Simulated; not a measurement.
**Li₈TeO₆, one structure, two calculations**

Cell: a Materials Project structure (computed, not necessarily an observed phase) whose atoms were relaxed with PBE, the cell held.

Space group R-3:H (No. 148); a = 5.6074, c = 15.9521 Å, γ = 120.00°.

| site | Wyckoff | site symmetry | x | y | z |
| --- | --- | --- | --- | --- | --- |
| Li1 | 18f | 1 | 0.0375 | 0.3532 | 0.4543 |
| Li4 | 6c | 3. | 0.0000 | 0.0000 | 0.6496 |
| Te | 3a | -3. | 0.0000 | 0.0000 | 0.0000 |
| O | 18f | 1 | 0.0229 | 0.3417 | 0.5824 |

One atom of each set is listed; the run and its k-mesh use a cell of 15 atoms with edges of 6.23, 6.23, 6.23 Å.

First run. Method: Kohn–Sham DFT, PBE, plane waves and PAW, scalar-relativistic, 420 eV cutoff, Γ-centred 5×5×5 k-points, Fermi–Dirac smearing 0.02 eV.

| site | V_zz (10²¹ V/m²) | η |
| --- | --- | --- |
| Li1 | -0.11 | 0.65 |
| Li4 | 0.077 | 0.00 |
| Te | -0.019 | 0.00 |
| O | 4.41 | 0.18 |

Second run. The same atoms and settings, except that the gradients are read without the response of the frozen cores to their surroundings (frozen_core: stored), which the first run includes.

Problem. What does the second run give?

Solution. 

```
site   V_zz     η  change of V_zz
 Li1  -0.11  0.65            0.00
 Li4  0.077  0.00            0.00
  Te  0.088  0.00           +0.11
   O   4.53  0.18           +0.12
```

The largest change of V_zz is on O, from 4.41 to 4.53. In per cent, |V_zz| changes by +3 on O (all sites that start above 0.5).

Without spin–orbit coupling the gradients at and beside Te can be off by some per cent, at some sites by more.
For the first run: With these PAW files V_zz is typically within 2 to 3 % of all-electron values, but misses above 10 % occur on Li.

Timing: of two timed runs behind this (inputs of 15 atoms), the shorter took 8 s of wall time and the longer 24 s, on one thread of Intel Xeon 6975P-C (Granite Rapids). Launch command: `dft run input.yaml --threads 1 --pin off --max-ram 2560MiB --backend cpu --events-out ev --progress --plain --runs-dir out`. The hosts were shared, so the times are rough. The program was a development build.
